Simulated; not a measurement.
The system is PtS.

```
Pt S
1.0
     3.49446    0.00000    0.00000
     0.00000    3.49446    0.00000
     0.00000    0.00000    6.11629
Pt S
2 2
Direct
  0.00000 0.50000 0.00000
  0.50000 0.00000 0.50000
  0.00000 0.00000 0.25000
  0.00000 0.00000 0.75000
```

The cell comes from a database or a generator and needn't be the stable form of this composition.

Base run:

```yaml
Program: an electronic-structure code
Functional: HSE06
Potentials_or_basis: built-in PAW
Cutoff: "420 eV (not typed: the program's choice for these potentials)"
k_mesh: 6 × 6 × 4
Occupations: fermi-dirac, width 0.05 eV
Spin: no spin polarisation
```

Its results: band gap on the k mesh 1.75 eV, direct; pressure -0.8 GPa.

Problem. The run is repeated on the same cell with these changes: functional from HSE06 to PBE0. What comes out?

Solution. Band gap on the k mesh 2.48 eV, direct; pressure -0.7 GPa.

Caveats: the k mesh misses the band edges, so the gap on the mesh is wider than the one along the path; spin-orbit coupling is left out, which moves the levels of the heavy elements; the PAW data sets come from PBE, with cores solved anew for the run's functional, which leaves a small shift of forces and pressure; the thresholds are loose for stress.

Wall time of the runs with 4 atoms in the input: PBE0 band structure, 62 s; HSE06 band structure, 62 s. They ran on one NVIDIA H100 GPU, with 2 threads of AMD EPYC 7R13 (Zen 3). The times give a sense of scale, and aren't a controlled comparison. The hosts were shared, and the program was a development build.
